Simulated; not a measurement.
**Band structure of InTe**

```xyz
2
Lattice="3.6100 0.0000 0.0000 0.0000 3.6100 0.0000 0.0000 0.0000 3.6100" Properties=species:S:1:pos:R:3 pbc="T T T"
In    0.0000    0.0000    0.0000
Te    1.8050    1.8050    1.8050
```

Atoms are numbered in the order listed.

The geometry is COD entry 1537671, unchecked; take it as a test cell.

Spin–orbit coupling is left out, though it moves levels of the heavy atoms by tenths of an eV or more.

Theory: DFT, PBE, all-electron LAPW, scalar-relativistic.

The runs use a Γ-centred 10×10×10 k mesh, Fermi–Dirac smearing of 0.05 eV, basis error target 1 meV/atom, no spin polarisation.

Points in fractions of the reciprocal vectors of this cell: Γ (0, 0, 0), X (0, 0.5, 0), M (0.5, 0.5, 0), R (0.5, 0.5, 0.5). The path joins them by straight lines in the order Γ–X–M–Γ–R–X–R–M; legs that retrace an earlier one aren't tabulated. Energies are in eV from the Fermi level.

Task: List the levels at Γ between -8 and -1 eV.

Result: -2.48, -1.74 (×3).

Task: List the levels at M between -8 and -1 eV.

Result: -5.69 (×2), -4.46.

Task: List the levels at R between -8 and -1 eV.

Result: -3.37 (×3), -2.08.

Task: What is the band gap?

Result: none: with an odd electron count and no spin polarisation the bands can't all be full, a metal in this set-up (spin order or a larger cell could open a gap).

Timing: the run behind this (2 atoms in its input) needed 24 s of wall time on one thread of Arm Neoverse V1, with a peak memory of 0.37 GiB. The command was `dft run input.yaml --threads 1 --pin off --max-ram 2048MiB --backend cpu --events-out ev --progress --plain --runs-dir out`. The host was shared, so the time is rough. The program was a development build.
